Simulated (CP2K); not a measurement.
**CrBr2 under changes of volume**

One of the cells (29.557 Å³/atom); the others are scaled copies at fixed shape and fractional positions:

```
Br Cr
1.0
     4.16837    0.00000    0.00000
     2.55970    3.28987    0.00000
    -0.65297   -0.31928    6.46595
Br Cr
2 1
Direct
  0.35423 0.35423 0.76677
  0.64577 0.64577 0.23323
  0.00000 0.00000 0.00000
```

The cell is a database's computed one.

- Program: CP2K 2026.2
- Functional: PBEsol
- Potentials or basis: POTENTIAL_UZH Br GTH-PBE-q7; GTH_POTENTIALS Cr GTH-PBE-q14; TZVP-MOLOPT-PBE-GTH, TZVP-MOLOPT-SR-GTH basis
- Density cutoff: 6803 eV
- k mesh: 8 × 8 × 4
- Occupations: fermi-dirac, width 0.05 eV
- Spin: collinear spin, ferromagnetic start
- Starting moments: [0.0, 0.0, 3.0] μB

```csv
volume (Å³/atom),energy over the lowest point (meV/atom),pressure (GPa),largest force (eV/Å)
27.783,0.09,0.5,0.210
28.374,0.00,-0.4,0.066
28.966,3.08,-1.2,0.125
29.557,8.96,-1.9,0.258
30.148,17.34,-2.6,0.384
30.739,27.94,-3.1,0.502
31.330,?,?,?
```

What does the run at 31.330 Å³/atom give?

Energy over the lowest point 40.49 meV/atom; pressure -3.6 GPa; largest force 0.611 eV/Å.

Worked out: A Birch-Murnaghan fit of order 3 (a polynomial in V^(-2/3)) to the other rows has its minimum at 28.09 Å³/atom with B0 = V·E''(V) = 43 GPa and B' = 4.6 at fixed shape and positions, which overstates the stiffness. It gives 40.51 meV/atom at 31.330 Å³/atom, against the run's 40.49, and -dE/dV = -3.7 GPa, against -3.6.

Energies are extrapolated to zero smearing.

Caveats: the potentials were made for another functional, which shifts forces and pressure; this functional lacks dispersion, which binds the layers, so the pressure and a relaxed spacing across them are unreliable; the basis of atomic orbitals isn't converged, which shifts pressures, moduli and gaps.

Cost: 7 timed runs behind this (PBEsol single point; inputs of 3 atoms) took 49 to 59 s of wall time each (median 52 s), on one thread of Arm Neoverse V1. Launch command: `OMP_NUM_THREADS=1 cp2k.psmp -i crbr2_eos.inp -o crbr2_eos.out`. The hosts were shared with other jobs.
